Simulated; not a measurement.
## How much do the gradients of KTaF6 depend on the method?

Cell: a Materials Project structure (computed, not necessarily an observed phase), atoms as given.

Space group P-4c2 (No. 116); a = 5.2887, c = 9.9723 Å.

```csv
site,Wyckoff,site symmetry,x,y,z
K,2c,-4..,0.0000,0.0000,0.0000
Ta,2b,2.22,0.5000,0.5000,0.2500
F5,4e,..2,0.2418,0.2418,0.2500
F9,8j,1,0.3072,0.6724,0.1141
```

One atom of each set is listed.

First run. Method: Kohn–Sham DFT, PBE, plane waves and PAW, scalar-relativistic, 420 eV cutoff, Γ-centred 4×4×2 k-points, Fermi–Dirac smearing 0.02 eV.

```tsv
site	V_zz (10²¹ V/m²)	η
K	0.42	0.00
Ta	-1.87	0.39
F5	4.26	0.47
F9	4.81	0.07
```

Second run. The same atoms and settings, except that the gradients are read without the response of the frozen cores to their surroundings (frozen_core: stored), which the first run includes.

**Question.** Given the first result, estimate the second.

**Answer.** 

```tsv
site	V_zz	η	change of V_zz
K	0.43	0.00	+0.01
Ta	-1.68	0.29	+0.19
F5	4.38	0.47	+0.12
F9	4.94	0.07	+0.13
```

The largest change of V_zz is on Ta, from -1.87 to -1.68. In per cent, |V_zz| changes by -10 on Ta, +3 on F (all sites that start above 0.5).

Without spin–orbit coupling the gradients at and beside Ta can be off by some per cent, at some sites by more.
For the first run: With these PAW files V_zz is typically within 2 to 3 % of all-electron values, but misses above 10 % occur on Ta.

Cost: of two timed runs behind this (inputs of 16 atoms), the shorter took 20 s of wall time and the longer 24 s, on one thread of Intel Xeon Platinum 8375C (Ice Lake). Launch command: `dft run input.yaml --threads 1 --pin off --max-ram 2560MiB --backend cpu --events-out ev --progress --plain --runs-dir out`. The hosts were shared, and the program was a development build.
